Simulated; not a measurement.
## CdTe: the effect of functional

Crystal: CdTe.

```
Te Cd
1.0
     4.63327    0.00000    0.00000
    -2.31663    4.01253    0.00000
     0.00000    0.00000    7.60243
Te Cd
2 2
Direct
  0.66667 0.33333 0.87464
  0.33333 0.66667 0.37464
  0.66667 0.33333 0.50036
  0.33333 0.66667 0.00036
```

Measurements of this composition are mostly on another form, of space group No. 216.

Alike in all runs:

```yaml
Program: an electronic-structure code
Task: band structure
Potentials_or_basis: all-electron LAPW, scalar-relativistic
Basis_error_allowed: 0.002 eV/atom
k_mesh: 7 × 7 × 4
Occupations: fermi-dirac, width 0.05 eV
Spin: no spin polarisation
```

```tsv
functional	cutoff	gap on the mesh (eV)	pressure (GPa)
PBE	226 eV (chosen from the basis error)	0.69	1.0
LDA	227 eV (chosen from the basis error)	0.43	-2.7
PBEsol	227 eV (chosen from the basis error)	?	?
r2SCAN	226 eV (chosen from the basis error)	1.21	-0.1
```

What does the run with functional PBEsol give?

gap on the mesh 0.59 eV; pressure -1.3 GPa.

Caveats: spin-orbit coupling is left out, which moves the levels of the heavy elements.

Wall-clock times with 4 atoms in the input: LDA band structure, 48 s; PBEsol band structure, 49 s; PBE band structure, 50 s; r2SCAN band structure, 55 s. They ran on 2 threads of Arm Neoverse V1. This isn't a like-for-like benchmark. The hosts were shared, so the times are rough. The program was a development build.
